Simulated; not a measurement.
## FeCu: the effect of functional

Crystal: FeCu.

```xyz
2
Lattice="1.4383 -1.9879 0.0000 1.4383 1.9879 0.0000 0.0000 0.0000 4.1381" Properties=species:S:1:pos:R:3 pbc="T T T"
Cu    1.4383    0.0000    2.0691
Fe    0.0000    0.0000    0.0000
```

The cell comes from a database or a generator and needn't be the stable form of this composition.

Alike in all runs:

* Program: an electronic-structure code
* Task: band structure
* Potentials or basis: built-in PAW
* Cutoff: 420 eV (not typed: the program's choice for these potentials)
* k mesh: 8 × 8 × 5
* Occupations: fermi-dirac, width 0.05 eV
* Spin: collinear spin, ferromagnetic start
* Starting moments: [0.6, 3.0] μB

Question: One run gave: pressure 6.7 GPa; moment 2.61 μB. Which functional did it use?
A. PBEsol
B. RPBE
C. BLYP
D. revPBE
E. PBE

Answer: B.

```csv
functional,pressure (GPa),moment (μB)
LDA,-14.2,2.54
PBE,1.4,2.59
PBEsol,-7.1,2.60
RPBE,6.7,2.61
revPBE,5.3,2.60
BLYP,9.1,2.53
```

Caveats: the PAW data sets come from PBE, with cores solved anew for the run's functional, which leaves a small shift of forces and pressure (some runs).

Wall time of the runs with 2 atoms in the input: RPBE band structure, 5.8 s; PBE band structure, 5.8 s; BLYP band structure, 5.9 s; PBEsol band structure, 6 s; LDA band structure, 6.7 s; revPBE band structure, 7 s. They ran on 2 threads of Arm Neoverse V2. This isn't a like-for-like benchmark. The hosts were shared, and the program was a development build.
